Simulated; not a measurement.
Li2S with Pb replacing Li: gradients before and after relaxing the atoms

Start: a supercell of Li2S (antifluorite type, Fm-3m) built from a Materials Project structure (computed, not necessarily an observed phase), with all atoms left at the host's positions.

Space group F-43m (No. 216); a = 11.3407 Å.

```csv
site,Wyckoff,site symmetry,x,y,z
Pb,4d,-43m,0.7500,0.7500,0.7500
Li2,24f,2.mm,0.0000,0.7500,0.0000
Li8,4c,-43m,0.2500,0.2500,0.2500
Li9,4a,-43m,0.5000,0.0000,0.5000
Li10,24g,2.mm,0.7500,0.0000,0.7500
Li16,4b,-43m,0.0000,0.5000,0.0000
S17,16e,.3m,0.3750,0.1250,0.3750
S20,16e,.3m,0.8750,0.8750,0.6250
```

One atom of each set is listed; the run and its k-mesh use a cell of 24 atoms with edges of 8.02, 8.02, 8.02 Å.

Computed with an electronic-structure code: DFT, PBE, plane waves and PAW, scalar-relativistic, collinear spin, 420 eV cutoff, Γ-centred 3×3×3 k-points, Fermi–Dirac smearing 0.01 eV. Start moments as typed (μB): 1 on each Pb, none on the rest.

The largest force at the start is 3.8 eV/Å. Relaxing the ions at fixed cell moves them by 0.245 Å at most (atom 24, S) and 0.108 Å rms. End positions:

Pb (0.7500, 0.7500, 0.7500)
Li2 (0.0000, 0.7513, 0.0000)
Li8 (0.2500, 0.2500, 0.2500)
Li9 (0.5000, 0.0000, 0.5000)
Li10 (0.7500, 0.0073, 0.7500)
Li16 (0.0000, 0.5000, 0.0000)
S17 (0.3751, 0.1249, 0.3751)
S20 (0.8875, 0.8875, 0.6125)

| site | moved (Å) | first shell before | first shell after | V_zz before (10²¹ V/m²) | η before |
| --- | --- | --- | --- | --- | --- |
| Pb | 0.000 | 4 S at 2.46 Å | 4 S at 2.70 Å | 0.00 | – |
| Li2 | 0.015 | 4 S at 2.46 Å | 4 S at 2.39–2.45 Å | 0.044 | 0.19 |
| Li10 | 0.082 | 4 S at 2.46 Å | 4 S at 2.41–2.59 Å; also 5 Li at 2.75–2.84 Å | 0.041 | 0.91 |
| S17 | 0.002 | 8 Li at 2.46 Å | 8 Li at 2.41–2.46 Å | -0.56 | 0.00 |
| S20 | 0.245 | 7 Li at 2.46 Å, 1 Pb at 2.46 Å | 7 Li at 2.21–2.59 Å, 1 Pb at 2.70 Å | 1.92 | 0.00 |

Task: What are V_zz and η after the relaxation?

Result: 

| site | V_zz after | η after | change of V_zz |
| --- | --- | --- | --- |
| Pb | 0.00 | – | 0.00 |
| Li2 | -0.041 | 0.39 | – |
| Li10 | -0.066 | 0.39 | – |
| S17 | 0.25 | 0.00 | +0.81 |
| S20 | 0.19 | 0.00 | -1.73 |

The largest change of V_zz along a kept axis is on S20, from 1.92 to 0.19. V_zz changes sign on S17 (same axis). On Li2, Li10 the largest principal value lies along another axis in the second run, so the two V_zz can't be compared directly. Other sites without a gradient aren't listed.

The defect repeats with the cell of 24 atoms, so it feels its images: sites between two images don't show the values beside a lone defect, and zeros or small values of η there can come from the images' arrangement. The defect cell has no gap above 0.1 eV on its mesh, so the values can hang on the smearing and the k-mesh. Without spin–orbit coupling the gradients at and beside Pb can be off by some per cent, at some sites by more. The run lost most of its start moments on Pb; a state with other moments may lie lower.
Before: The cell keeps the host's lattice, where the PBE pressure is 8 GPa. The neighbours have not yet relaxed around the defect (largest force 3.8 eV/Å), so the values at and beside it are those of a strained start, not of the defect in a real crystal.
After: The relaxation keeps the site symmetry -43m of the start, so the impurity can't leave its site; a distortion that would localise the partly filled state isn't explored. With these PAW files V_zz is typically within 2 to 3 % of all-electron values, but misses above 10 % occur on Li. The cell keeps the host's lattice, where the PBE pressure is 5 GPa.

Timing: of two timed runs behind this (inputs of 24 atoms), the shorter needed 49 s of wall time and the longer 92 s, on one thread of Arm Neoverse V2. Launch command: `dft run input.yaml --threads 1 --pin off --max-ram 3072MiB --backend cpu --events-out ev --progress --plain --runs-dir out`. The machines were shared, and the program was a development build.
